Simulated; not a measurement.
## LuAu: one input, then a changed one

Structure from Materials Project entry mp-11249 (possibly hypothetical). The listed cell was then made from it by scaling, straining or moving an atom.

First run: DFT, r2SCAN, PAW with the program's default frozen-core files, scalar-relativistic.

Command: `dft run input.yaml --threads 1 --pin off --max-ram 2048MiB --backend cpu --events-out ev --progress --plain --runs-dir out` The run took 69 s on 1 thread of Arm Neoverse N1, on a shared host, peak memory 0.5 GiB.

```yaml
crystal:
  lattice:
    - [3.5875108153, 0.0, 0.0]
    - [0.0, 3.5875108153, 0.0]
    - [0.0, 0.0, 3.5875108153]
  atoms:
    - { symbol: Lu, position: [0.5, 0.5, 0.5] }
    - { symbol: Au, position: [0.0, 0.0, 0.0] }
kpoints:
  mp_grid: { grid: [9, 9, 9] }
scf:
  occupations: { method: fermi_dirac, width: 0.05 }
hamiltonian:
  xc: r2scan
  pseudopotentials: { kind: paw }
output:
  forces: true
  stress: true
  efg: { contact_densities: true }
relax:
  f_tol: 0.005
  max_steps: 80
  cell: {}
```

Result: converged; relaxed volume 21.539 Å³/atom; 45 SCF iterations in all.

No spin–orbit coupling, which matters for the heavy atoms here.

The input is then changed:

```diff
@@ -11,4 +11,5 @@
 scf:
   occupations: { method: fermi_dirac, width: 0.05 }
+  eigensolver: { kind: davidson }
 hamiltonian:
   xc: r2scan
@@ -22,3 +23,6 @@
   max_steps: 80
   cell: {}
+basis:
+  precision: f64
+  ecutwfc: "400 eV"
```

Task: What does the second run give?

Result: It converged; energy at zero smearing +5.2 meV/atom from the first run; relaxed volume 21.539 Å³/atom; 44 SCF iterations in all.
